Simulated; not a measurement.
Here is a calculation.

input.yaml

```yaml
crystal:
  lattice:
    - [5.1340115123, 0.0, 0.0]
    - [0.0, 3.59888445, 0.0]
    - [-1.205881944, 0.0, 9.0894540011]
  atoms:
    - { symbol: Hf, position: [0.71441515, 0.25, 0.34864046] }
    - { symbol: Hf, position: [0.28558485, 0.75, 0.65135954] }
    - { symbol: S, position: [0.47284278, 0.75, 0.17804855] }
    - { symbol: S, position: [0.52715722, 0.25, 0.82195145] }
    - { symbol: S, position: [0.76229764, 0.75, 0.55190101] }
    - { symbol: S, position: [0.23770236, 0.25, 0.44809899] }
    - { symbol: S, position: [0.12427096, 0.25, 0.82181522] }
    - { symbol: S, position: [0.87572904, 0.75, 0.17818478] }
hamiltonian:
  xc: pbe
  pseudopotentials: { kind: paw }
kpoints:
  mp_grid: { grid: [5, 7, 3] }
scf:
  occupations: { method: fermi_dirac, width: 0.05 }
output:
  forces: true
  stress: true
  eigenvalues: true
relax:
  f_tol: 0.01
  max_steps: 40
  cell: { stress_tol: 0.05 }
```

Potentials or basis: built-in PAW.

Launch:

```bash
$ dft run input.yaml --threads 4 --pin off --max-ram 11264MiB --backend cpu --events-out ev --progress --plain --runs-dir out
```

(1) Predict the space group after relaxing (to 0.05 Å).

(2) Estimate the relaxed cell.

Answers

(1) P2_1/m (No. 11).

(2) a = 5.151 Å, b = 3.620 Å, c = 9.839 Å, α = 90.00°, β = 96.26°, γ = 90.00°.

Caveat: odd divisions of the mesh miss points on the zone boundary, where band edges often lie, so the gap on the mesh can be too wide; spin-orbit coupling is left out, which moves the levels of the heavy elements.

The PBE cell relaxation behind this (8 atoms in its input) took 35 s of wall time on 4 threads of AMD EPYC 7R43 (Zen 3), with a peak memory of 0.75 GiB. The host was shared, so the time is rough. The program was a development build.
